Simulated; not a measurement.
Below is the output of a Python script on the program's Python interface that makes a comparison of functionals at one structure of BaZn, space group Pm-3m. Write a script that gives it. Settings (first run): LDA, PAW, cutoff 517 eV, 6×6×6 k-points, Fermi-Dirac smearing of 0.05 eV. The script varies functional: lda, rpbe, blyp, revpbe.

```cif
data_structure
_symmetry_space_group_name_H-M 'P 1'
_symmetry_Int_Tables_number 1
_cell_length_a 4.0785
_cell_length_b 4.0785
_cell_length_c 4.0785
_cell_angle_alpha 90.000
_cell_angle_beta 90.000
_cell_angle_gamma 90.000
_cell_volume 67.84
loop_
_atom_site_label
_atom_site_type_symbol
_atom_site_fract_x
_atom_site_fract_y
_atom_site_fract_z
_atom_site_occupancy
Ba1 Ba 0.00000 0.00000 0.00000 1
Zn1 Zn 0.50000 0.50000 0.50000 1
```

Output of `python xc.py`:
```text
functional,F/atom (eV),iterations,P (GPa),max force (eV/A),k-points
lda,-4513.0353,6,-2.36656,0.0,20
rpbe,-4642.00198,7,1.85662,0.0,20
blyp,-4648.68385,7,2.30259,0.0,20
revpbe,-4639.83507,7,1.5045,0.0,20
```

One script that gives this output:

`xc.py`:
```python
import csv

import dft as az


def main() -> None:
    structure = (
        az.Lattice.of((4.0785, 0.0, 0.0), (0.0, 4.0785, 0.0), (0.0, 0.0, 4.0785))
        .atom("Ba", (0.0, 0.0, 0.0))
        .atom("Zn", (0.5, 0.5, 0.5))
    )

    model = (
        structure.calculation()
        .pseudopotentials("paw")
        .basis(19 * az.Ha)
        .kpoints(6)
        .occupations("fermi_dirac", width=0.05)
        .forces()
        .stress()
    )

    rows = []
    for value in ["lda", "rpbe", "blyp", "revpbe"]:
        r = model.functional(value).run(threads=1, pin="off").report
        rows.append((value, r["free_energy_ev"] / len(r["lattice"]["sites"]), r["n_iterations"], sum(r["stress_gpa"][i][i] for i in range(3)) / 3, max(abs(f) for row in r["forces_ev_ang"] for f in row), r["n_kpoints"]))

    with open("xc.csv", "w", newline="") as handle:
        writer = csv.writer(handle)
        writer.writerow(["functional", "F/atom (eV)", "iterations", "P (GPa)", "max force (eV/A)", "k-points"])
        writer.writerows([round(v, 5) if isinstance(v, float) else v for v in row] for row in rows)
    print(open("xc.csv").read())


if __name__ == "__main__":
    main()
```

From lowest to highest: LDA (-2.4 GPa), revPBE (1.5 GPa), RPBE (1.9 GPa) and BLYP (2.3 GPa). At a fixed cell a lower pressure usually means a smaller equilibrium volume, so LDA prefers the smallest cell and BLYP the largest.

Notes:
- BLYP can be off by several per cent in the lattices of metals, and by several GPa in the pressure at a fixed cell.
- For a metal this k-point mesh is coarse: on a finer one energies can move by several to tens of meV an atom and pressures by half a GPa or more, differences at one mesh by less.
- Forces vanish by symmetry here and test nothing.
- Pressure is positive in compression.
- This cell is a computed structure, which may not be the phase found in nature.
- Total energies of different functionals can't be compared; pressures, moments and gaps at this one structure can.
- It ran for 6.6 s on 1 thread of Intel(R) Xeon(R) Platinum 8488C (Sapphire Rapids), with other jobs on the host, peak memory 0.44 GiB.

(Lines on the test bed's own set-up are left out of the output.)
